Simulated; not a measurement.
Starting structure of a cell relaxation (symmetry kept):

```cif
data_structure
_symmetry_space_group_name_H-M 'Cmmm'
_symmetry_Int_Tables_number 65
_cell_length_a 2.9150
_cell_length_b 4.1912
_cell_length_c 4.0530
_cell_angle_alpha 90.000
_cell_angle_beta 90.000
_cell_angle_gamma 90.000
_cell_volume 49.52
loop_
_atom_site_label
_atom_site_type_symbol
_atom_site_symmetry_multiplicity
_atom_site_Wyckoff_symbol
_atom_site_fract_x
_atom_site_fract_y
_atom_site_fract_z
_atom_site_occupancy
V1 V 2 c 0.50000 0.00000 0.50000 1
Cr1 Cr 2 a 0.00000 0.00000 0.00000 1
```

These are results of DFT PBE+D3(BJ), scalar-relativistic, plane waves, PAW, not measurements.

Settings: cutoff 420 eV, Γ-centred mesh 18×18×10 on the computed 2-atom cell, Gaussian smearing of 0.10 eV; no spin polarisation.

Task: What does it relax to?

Result: The volume falls by 0.44 Å³/atom to 11.94 Å³/atom, and the energy falls by 11.3 meV/atom. Final structure:
```xyz
2
Lattice="1.4400 -2.0668 0.0000 1.4400 2.0668 0.0000 0.0000 0.0000 4.0105" Properties=species:S:1:pos:R:3 pbc="T T T"
V     1.4400    0.0000    2.0052
Cr    0.0000    0.0000    0.0000
```

Spin polarisation was left out, and a magnetic state may lie lower.

Cost: 1 run of about 1 core-minutes, on Arm Neoverse V2 (shared hosts).